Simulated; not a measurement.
## CaPd: what changed settings do

All trials start from this input:

```yaml
crystal:
  lattice:
    - [3.50568548, 0.0, 0.0]
    - [0.0, 3.50568548, 0.0]
    - [0.0, 0.0, 3.50568548]
  atoms:
    - { symbol: Ca, position: [0.0, 0.0, 0.0] }
    - { symbol: Pd, position: [0.5, 0.5, 0.5] }
basis:
  ecutwfc: 420
kpoints:
  mp_grid: { grid: [6, 6, 6] }
hamiltonian:
  xc: pbe
scf:
  occupations: { method: gaussian, width: 0.1 }
output:
  forces: true
  stress: true
  eigenvalues: true
```

Command:

```bash
dft run input.yaml --threads 1 --pin off --max-ram 1331MiB --backend cpu --events-out ev --progress --plain --runs-dir out
```

The run converges in 8 SCF iterations on 20 irreducible k-points: pressure 2.06 GPa, no gap.

These settings were drawn at random to show what each does; none of the numbers is a converged property of the crystal. Each trial's input is given as a difference from the reference's; energies are extrapolated to zero smearing where there is one, and pressure is positive in compression. Charged cells sit in a uniform background, and their pressures hang on that convention.

Trial 1 (volume scaled):

```diff
 crystal:
   lattice:
-    - [3.50568548, 0.0, 0.0]
-    - [0.0, 3.50568548, 0.0]
-    - [0.0, 0.0, 3.50568548]
+    - [3.4868878776, 0.0, 0.0]
+    - [0.0, 3.4868878776, 0.0]
+    - [0.0, 0.0, 3.4868878776]
 kpoints:
-  mp_grid: { grid: [6, 6, 6] }
+  mp_grid: { grid: [1, 1, 1], shift: [0, 0, 0.5] }
 scf:
-  occupations: { method: gaussian, width: 0.1 }
+  occupations: { method: fermi_dirac, width: "1000 K" }
```

The run converges in 7 SCF iterations on 1 irreducible k-point: energy 564 meV per atom above the reference, pressure 10.39 GPa.

Trial 2:

```diff
 scf:
+  max_iter: 20
+magnetization:
+  spin_polarized: true
+  initial_magnetization: 2.0
+  spin_locking: { lock_magnetization: hard }
```

The run converges in 11 SCF iterations on 20 irreducible k-points: energy 969 meV per atom above the reference, pressure 6.32 GPa, no gap, cell moment 2.00 μB. It warns that the SCF threshold is loose for the stress.

Trial 3:

```diff
 kpoints:
-  mp_grid: { grid: [6, 6, 6] }
+  mp_grid: { grid: [6, 4, 6], shift: [0.25, 0.25, 0.25] }
 scf:
-  occupations: { method: gaussian, width: 0.1 }
+  occupations: { method: methfessel_paxton, width: 0.022 }
```

The run converges in 7 SCF iterations on 84 irreducible k-points: energy 12.9 meV per atom below the reference, pressure 1.53 GPa, no gap. It warns that the mesh lowers the symmetry.

Trial 4:

```diff
 scf:
-  occupations: { method: gaussian, width: 0.1 }
+  occupations: { method: gaussian, width: "0.01 Ry" }
+  eigensolver: { kind: davidson }
+  max_iter: 63
```

The run converges in 6 SCF iterations on 20 irreducible k-points: energy 0.60 meV per atom below the reference, pressure 2.04 GPa, no gap.

Trial 5:

```diff
 crystal:
+  symmetry: { time_reversal: false }
-basis:
-  ecutwfc: 420
+basis: {}
 kpoints:
+  band_path: { path: [[0, 0, 0], [0.5, 0, 0], [0.5, 0.5, 0.5]], npoints: 8 }
 scf:
-  occupations: { method: gaussian, width: 0.1 }
+  occupations: { method: cold, width: "0.01 Ry" }
```

The program refuses the input:

```text
Error: inconsistent input (crystal.symmetry.time_reversal, crystal.symmetry.detect): time_reversal: false is refused where crystal.symmetry.detect is not typed false — with detection left on, false cannot take time reversal from the run: detection, or the section that takes its place, decides whether it is kept …
```

Next try, with these keys changed back:

```diff
 crystal:
-  symmetry: { time_reversal: false }
```

The run converges in 8 SCF iterations on 20 irreducible k-points: energy 1.25 meV per atom above the reference, pressure 2.10 GPa, no gap.

Trial 6:

```diff
 crystal:
   lattice:
-    - [3.50568548, 0.0, 0.0]
-    - [0.0, 3.50568548, 0.0]
-    - [0.0, 0.0, 3.50568548]
+    - [3.5040458918, -0.0034676148, 0.0076794811]
+    - [-0.0034676148, 3.5114666035, 0.0242644015]
+    - [0.0076794811, 0.0242644015, 3.5558856892]
+total_charge: 28
-basis:
-  ecutwfc: 420
+basis: {}
 kpoints:
-  mp_grid: { grid: [6, 6, 6] }
+  mp_grid: { grid: [4, 4, 4] }
 hamiltonian:
-  xc: pbe
+  xc: blyp
+  pseudopotentials: { kind: nc }
 scf:
+  eigensolver: { real_solve: false }
+  max_iter: 54
+magnetization:
+  spin_polarized: true
```

The program refuses the input:

```text
Error: inconsistent input (total_charge): 28 leaves 0.000 electrons of the 28 valence electrons — a charged cell must keep at least one electron
```

Next try, with these keys changed back:

```diff
-total_charge: 28
```

The run converges in 12 SCF iterations on 36 irreducible k-points: at 1116 eV, the cutoff that these potentials take when none is typed, pressure 4.77 GPa, no gap, cell moment 0.00 μB. It warns that no starting moments were given; that the state wasn't tested for a lower one.

Trial 7:

```diff
 basis:
-  ecutwfc: 420
+  ecutwfc: 240
 kpoints:
-  mp_grid: { grid: [6, 6, 6] }
+  mp_grid: { grid: [7, 7, 5] }
 hamiltonian:
-  xc: pbe
+  xc: blyp
+  hubbard: { sites: [{ species: Pd, l: d, u: 9.0, j: 0.93 }] }
+  dispersion: d3bjatm
 scf:
-  occupations: { method: gaussian, width: 0.1 }
+  occupations: { method: tetrahedron }
+  lower_state_search: "off"
```

The run converges in 8 SCF iterations on 30 irreducible k-points: pressure -4.67 GPa (unreliable at so low a cutoff), gap on the sampled k-points 0.19 eV (the reference is a metal, so it comes from the sampling or the changed settings). It warns that the printed bands weren't solved further after the SCF; that the cutoff lies under the recommended one, 420 eV for these potentials; that the mesh lowers the symmetry; that forces and stress under tetrahedra may miss the energy's slope. Under a U the state reached may not be the lowest.

Trial 8 (volume scaled):

```diff
 crystal:
   lattice:
-    - [3.50568548, 0.0, 0.0]
-    - [0.0, 3.50568548, 0.0]
-    - [0.0, 0.0, 3.50568548]
+    - [3.3934546177, 0.0, 0.0]
+    - [0.0, 3.3934546177, 0.0]
+    - [0.0, 0.0, 3.3934546177]
 kpoints:
-  mp_grid: { grid: [6, 6, 6] }
+  mp_grid: { grid: [1, 1, 1] }
 hamiltonian:
-  xc: pbe
+  xc: pbesol
+  hubbard: { sites: [{ species: Pd, l: d, u_eff: 0.55 }] }
 scf:
-  occupations: { method: gaussian, width: 0.1 }
+  occupations: { method: gaussian, width: 0.13 }
```

The run converges in 10 SCF iterations on 1 irreducible k-point: pressure -17.92 GPa, gap on the sampled k-points 5.41 eV (the reference is a metal, so it comes from the sampling or the changed settings).

Trial 9:

```diff
 kpoints:
-  mp_grid: { grid: [6, 6, 6] }
+  mp_grid: { grid: [4, 4, 4] }
 hamiltonian:
-  xc: pbe
+  xc: pbesol
 scf:
-  occupations: { method: gaussian, width: 0.1 }
+  occupations: { method: cold, width: 0.017 }
+  algorithm: direct_min
+  max_iter: 73
 output:
+  dos: { projected: true }
```

The run converges in 6 SCF iterations on 10 irreducible k-points: pressure -0.15 GPa, no gap.

Trial 10:

```diff
 basis:
-  ecutwfc: 420
+  ecutrho_ratio: 4
+  precision: f64
 kpoints:
-  mp_grid: { grid: [6, 6, 6] }
+  mp_grid: { grid: [4, 4, 4] }
 hamiltonian:
-  xc: pbe
+  xc: r2scan
+  dispersion: d3bj
+  pseudopotentials: { kind: nc }
 scf:
+  convergence: { dr2_threshold: "1e-4 eV" }
```

The run converges in 10 SCF iterations on 10 irreducible k-points: at 1260 eV, the cutoff that these potentials take when none is typed, pressure 0.07 GPa, no gap. It warns that the dispersion damping is borrowed from another functional; that the SCF threshold is loose for the forces; that not every printed level is settled; that the SCF threshold is loose for the stress.

Wall times with 2 atoms in the input, where recorded: PBE single point (6 runs), 0.3 to 1.3 s each; PBEsol+U single point, 0.81 s; PBEsol single point, 1 s; BLYP+D3(BJ)+ATM+U single point, 1.2 s; r2SCAN+D3(BJ) single point, 4.6 s; BLYP single point, 8.5 s. They ran on one thread (processor not recorded). Each time covers all that its run computed. The program was a development build.
